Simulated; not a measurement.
# Does HfPbO3 in Pm-3m form from HfO2 and PbO?

Plane-wave DFT with scalar-relativistic PAW potentials, cutoff 500 eV, Γ-centred meshes chosen by cell and gap, Gaussian smearing with energies taken to zero width. Every cell was relaxed (cell and atoms) in a run of its own, within the symmetry of its start. Functional: r2SCAN.

The ternary relaxed to Pm-3m, 5 atoms in the computed cell, a = 4.132 Å; sites (symmetry × multiplicity) Hf m-3m × 1, Pb m-3m × 1, O 4/mm.m × 3.

Total energies hold large constants for each element; a whole number of eV per atom of each element is taken off below, which cancels in a balanced reaction.

| compound | lowest structure computed | structures tried | V (Å³/atom) | gap on mesh (eV) | E (eV per formula unit, common shift removed) |
| --- | --- | --- | --- | --- | --- |
| HfPbO3 | Pm-3m | 1 | 14.11 | 2.91 | -13.4625 |
| HfO2 | P2_1/c | 12 | 11.54 | 4.59 | -11.4342 |
| PbO | P4/nmm | 3 | 21.15 | 1.83 | -2.3337 |

Q: Balance the reaction and work out its energy at 0 K.

A: The balance is HfO2 + PbO → HfPbO3. ΔE = 0.305 eV per formula unit, 61 meV/atom, and the volume changes by -8.2 %. This form of the ternary lies above these binaries, so at 0 K it is at best metastable, by at least this much. The ternary is denser, so pressure favours it: ΔE/ΔV with rigid cells gives about 8 GPa, a scale only, since the binaries may first turn into denser forms of their own. Against the elements it is bound by 2.72 eV/atom, 45 times the size of this reaction energy: the binaries together are bound more strongly still, and stability is decided by the small difference. A lower form of a binary that wasn't tried would raise the value, and a lower form of the ternary would lower it.

Spin-orbit coupling is left out, which matters for the bands of heavy elements. For Tl, Pb and Bi spin-orbit coupling shifts energies too.

Timing: 5 timed runs behind this took 7.8 s to 6.3 min of wall time each (median 47 s), on 1 to 2 threads of various Arm Neoverse and Intel Xeon processors (where recorded). Launch command of the longest: `dft run input.yaml --threads 2 --pin off --max-ram 5120MiB --backend cpu --events-out ev --progress --plain --runs-dir out`. Some hosts were shared, and the program was a development build.
